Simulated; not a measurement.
**CsCoCl₃: settings compared**

The command:

```bash
dft run input.yaml --threads 1 --pin off --max-ram 2560MiB --backend cpu --events-out ev --progress --plain --runs-dir out
```

The input file (plane waves):

```yaml
crystal:
  lattice:
    - [7.150832, 0.0, 0.0]
    - [-3.575416, 6.192804, 0.0]
    - [0.0, 0.0, 5.988731]
  atoms:
    - { symbol: Cs, position: [0.3333, 0.6667, 0.75] }
    - { symbol: Cs, position: [0.6666, 0.3333, 0.25] }
    - { symbol: Co, position: [0.0, 0.0, 0.0] }
    - { symbol: Co, position: [0.0, 0.0, 0.5] }
    - { symbol: Cl, position: [0.1545, 0.8455, 0.25] }
    - { symbol: Cl, position: [0.309, 0.1545, 0.75] }
    - { symbol: Cl, position: [0.1545, 0.309, 0.25] }
    - { symbol: Cl, position: [0.8455, 0.1545, 0.75] }
    - { symbol: Cl, position: [0.691, 0.8455, 0.25] }
    - { symbol: Cl, position: [0.8455, 0.691, 0.75] }
  symmetry: { tolerance: 0.0003 }
kpoints:
  mp_grid: { grid: [3, 3, 3], shift: [0, 0, 0] }
magnetization:
  spin_polarized: false
scf:
  occupations: { method: fermi_dirac, width: 0.0202 }
hamiltonian:
  pseudopotentials: { kind: paw }
  xc: pbe
basis:
  ecutwfc: 420
output:
  forces: true
  stress: true
  eigenvalues: true
```

Origin of the cell: a database entry, scaled a little.

Output of this run (shortened):

```
SCF iter   1: F=—  HF=-28081.202887 eV  Δρ=2.10e-3  dr2=3.80e-3  defer=1
SCF iter   2: F=—  HF=-28081.206549 eV  Δρ=2.51e-3  dr2=5.96e-3  defer=16
SCF iter   3: F=—  HF=-28081.204626 eV  Δρ=5.71e-4  dr2=2.88e-4  defer=16
SCF iter   4: F=—  HF=-28081.204546 eV  Δρ=9.73e-5  dr2=2.73e-5  defer=16
SCF iter   5: F=—  HF=-28081.204698 eV  Δρ=9.52e-5  dr2=2.25e-5  defer=16
SCF iter   6: F=—  HF=-28081.204698 eV  Δρ=8.64e-5  dr2=1.78e-5  defer=16
SCF iter   7: F=—  HF=-28081.204697 eV  Δρ=7.64e-5  dr2=1.16e-5  defer=16
SCF iter   8: F=—  HF=-28081.204696 eV  Δρ=2.80e-5  dr2=2.42e-6  defer=16
SCF iter   9: F=—  HF=-28081.204696 eV  Δρ=1.89e-5  dr2=8.18e-7  defer=16
SCF iter  10: F=-28081.204696 eV  HF=-28081.204696 eV  Δρ=1.58e-6  dr2=6.77e-9
SCF 1 converged in 10 iterations: F = -28081.204696 eV  dr2 = 6.77e-9
SCF converged after 10 iterations
Free energy (F): -28081.204696 eV
Harris-Foulkes:  -28081.204696 eV  (|F-HF|=2.34e-9)
Internal energy: -28081.171271 eV  (E = F + TS)
E sigma→0 (E₀):  -28081.187983 eV
Entropy (-TS):   -0.033425 eV (-3.343 meV/atom)
Fermi energy:    5.720333 eV
--- Per-component energies (eV) ---
  E_band       = -1060.575407
  E_kinetic    = 2143.849615
  E_local      = -13381.156432  (includes V_loc(G=0)·N_el)
  E_nonlocal   = 1160.526744
  E_hartree    = 5707.100502
  E_xc         = -1302.855067
  E_vxc        = -1386.675064  (∫ρ·V_xc dr)
  E_paw        = -17127.019735  (= ΣΔE_a)
  E_vpaw       = -1011.325575  (= ΣTr[D̂ρ^β])
  E_aug_tail   = 0.000728  (compensation charges beyond the density's cutoff)
  E_ewald      = -5281.617625
  E_smearing   = -0.033425  (= −TS)
  Σ components = -28081.204696   (vs F -28081.204696, Δ=0.00e0)
--- Forces (eV/Å), atoms counted from 1 ---
  atom   1  Cs    -0.000000     0.000000     0.000000
  atom   2  Cs     0.000000    -0.000000     0.000000
  atom   3  Co    -0.000000     0.000000     0.000000
[… 2 lines left out …]
  atom   6  Cl    -0.575548    -0.332293     0.000000
  atom   7  Cl     0.000000    -0.664586     0.000000
  atom   8  Cl     0.575548    -0.332293     0.000000
  atom   9  Cl     0.575548     0.332293     0.000000
  atom  10  Cl    -0.000000     0.664586     0.000000
  max |Σ_I F_I| component: 3.42e-16 eV/Å
--- Stress (GPa, compression-positive) ---
       -1.359985       0.000000       0.000000
        0.000000      -1.359985       0.000000
        0.000000       0.000000      -2.689180
  P = ⅓ Tr σ = -1.8031 GPa (-18.031 kbar)
```

The same input was run again with these changes:

1. `basis.ecutrho_ratio` default → 12; `basis.ecutwfc` 420 → "350 eV"; `scf.mixing.preconditioner` default → kerker_dos
2. `scf.occupations.width` 0.0202 → 0.2; `hamiltonian.dispersion` default → d4; `basis.xc_grid` default → 4
3. `scf.eigensolver.kind` default → davidson; `basis.precision` default → f64; `total_charge` default → -1
4. `accuracy` default → medium; `scf.initial_density.chi_scale` default → 0.1

```tsv
run	end	SCF iterations	P (GPa)	max force component (eV/Å)	moment (μB)	ΔE(σ→0) (meV/atom)
base	converged	10	-1.80	0.665	–	0
1	converged	12	-1.80	0.663	–	8.24
2	converged	8	-2.27	0.569	–	–
3	converged	12	–	0.077	–	–
4	converged	12	-1.80	0.665	–	0.00
```

Energies are compared only where functional, datasets, charge and starting cell are the same.

Not properties of the system: run 1 (too coarse or loose: `basis.ecutwfc` = "350 eV"), run 2 (too coarse or loose: `scf.occupations.width` = 0.2).

Caveats of the base run: no spin polarisation, so a magnetic state may lie lower; the k mesh is coarse if the cell is a metal.

Run 1: the cutoff lies below the datasets' advice.
Run 2: wide smearing.
Run 3: charged cell with a uniform background, whose pressure depends on convention.

Time of the base run: 8.1 s on 1 thread of Arm Neoverse V2, with other jobs on the host, peak memory 0.52 GiB, from the program's own first density.
